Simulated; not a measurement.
# TiS2: the lowest state among those tried

System: TiS2, an experimental structure (space group P-3m1, primitive cell doubled); the cell holds 6 atoms. Source: COD entry 1010275; the sample's temperature and pressure aren't taken into account, and it need not be the stable phase.

```
Ti S
1.0
     3.39700    0.00000    0.00000
    -3.39700    5.88378    0.00000
     0.00000    0.00000    5.69100
Ti S
2 4
Direct
  0.00000 0.00000 0.00000
  0.00000 0.50000 0.00000
  0.33333 0.33333 0.25000
  0.33333 0.83333 0.25000
  0.66667 0.16667 0.75000
  0.66667 0.66667 0.75000
```

Numbers behind element symbols give the atom's place in this list.

These are results of DFT, PBE+U, PAW, plane waves, scalar-relativistic in a development build ahead of 0.2.0, not measurements.

```yaml
hubbard_term_dudarev_form: U − J = 6.8 eV on Ti d, on Löwdin-orthonormalised all-electron atomic orbitals
plane_wave_cutoff: 420 eV
k_point_mesh: 7×4×4 (Γ-centred)
occupations: Fermi–Dirac smearing, 0.02 eV
valence_electrons: 48
```

Moments by site are taken inside atomic spheres; the rest lies between them.

A static U favours moments and orbital order; the result depends on U and need not be the measured state.

The mesh is too coarse to rank close states of a metal with certainty: differences of some tens of meV/atom may change, at times in sign. The mesh has less symmetry than the lattice, which lowers the symmetry of the run.

This multiple of the primitive cell fits some opposed orders; other multiples fit others. Orders that need a larger cell or non-collinear spins weren't tried.

Plain SCF: the run stops at the first self-consistent solution.

**Question.** Predict the lowest-energy solution among 15 converged runs.

**Answer.** Non-magnetic, a gap of 1.30 eV on the k-mesh.

**Question.** Where does this start end: whole orbital fillings typed, random choice 3 of orbitals (Ti1 3 up 0 down, Ti2 0 up 2 down), symmetry off, plain SCF [spin density started apart from these, at Ti1 0.40, Ti2 -0.40 μB]?

**Answer.** It converges in 60 iterations to a state 43.5 meV/atom above the lowest: magnetic with very unequal moments on like atoms, site moments Ti1 0.75, Ti2 0.08 μB, total 0.58 μB per cell, no gap on the k-mesh.

Of two timed runs behind this (inputs of 6 atoms), the shorter took 18 s of wall time and the longer 6 min, on 2 threads (processor not recorded).
